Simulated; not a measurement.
The system is Te2Au.

```xyz
3
Lattice="3.5974 -2.2073 0.0000 3.5974 2.2073 0.0000 -0.0034 0.0000 5.0703" Properties=species:S:1:pos:R:3 pbc="T T T"
Au    0.0000    0.0000    0.0000
Te    2.2326    0.0000    3.6084
Te    4.9587    0.0000    1.4619
```

Program: an electronic-structure code. Alike in all runs: task band structure; potentials or basis built-in PAW; cell as given; cutoff (eV) 420; smearing fermi-dirac 0.05 eV.

Problem. Order these runs on this cell by their pressure, lowest first.
A. level revPBE; spin off; k mesh 7 × 7 × 5
B. level PBEsol; spin off; k mesh 7 × 7 × 5
C. level BLYP; spin off; k mesh 7 × 7 × 5
D. level LDA; spin SOC, no magnetisation; k mesh 5 × 5 × 4

Solution. D (-4.1 GPa), B (-2.4 GPa), A (2.7 GPa), C (7.0 GPa).

Caveats: the PAW data sets come from PBE, with cores solved anew for the run's functional, which leaves a small shift of forces and pressure.

Timing: 4 timed runs behind this (inputs of 3 atoms) needed 11 s to 2.3 min of wall time each, on 2 threads of Arm Neoverse V1. The hosts were shared, so the times are rough. The program was a development build.
